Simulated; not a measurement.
# Hg across functionals

```
CELL_PARAMETERS angstrom
1.73000 0.99882 2.23400
-1.73000 0.99882 2.23400
0.00000 -1.99763 2.23400
ATOMIC_POSITIONS crystal
Hg 0.00000 0.00000 0.00000
```

The cell comes from COD entry 1541226, which wasn't checked; take it as a given geometry.

Spin–orbit coupling is left out, though it moves levels of the heavy atoms by tenths of an eV or more.

One fixed cell is solved with several functionals by all-electron LAPW, scalar-relativistically. A positive pressure means that the functional wants a larger cell.

Numerical set-up: a Γ-centred 15×15×15 k mesh, Fermi–Dirac smearing of 0.03 eV, basis error target 0.25 meV/atom, no spin polarisation.

(1) One of the runs gave P (GPa) = 5.94, lowest level at Γ above −25 eV, from the valence-band top or, without a gap, the Fermi level (eV) = -9.34. Which setting was it?
A. PBEsol
B. r²SCAN
C. LDA
D. PBE

## Answers

(1) D. The full set:
```csv
setting,P (GPa),"lowest level at Γ above −25 eV, from the valence-band top or, without a gap, the Fermi level (eV)"
PBE,5.94,-9.34
LDA,-1.82,-9.36
PBEsol,0.81,-9.35
r²SCAN,4.13,-9.67
```

Timing: 4 timed runs behind this needed 50 to 62 s of wall time each, on one thread (processor not recorded). The program was a development build.
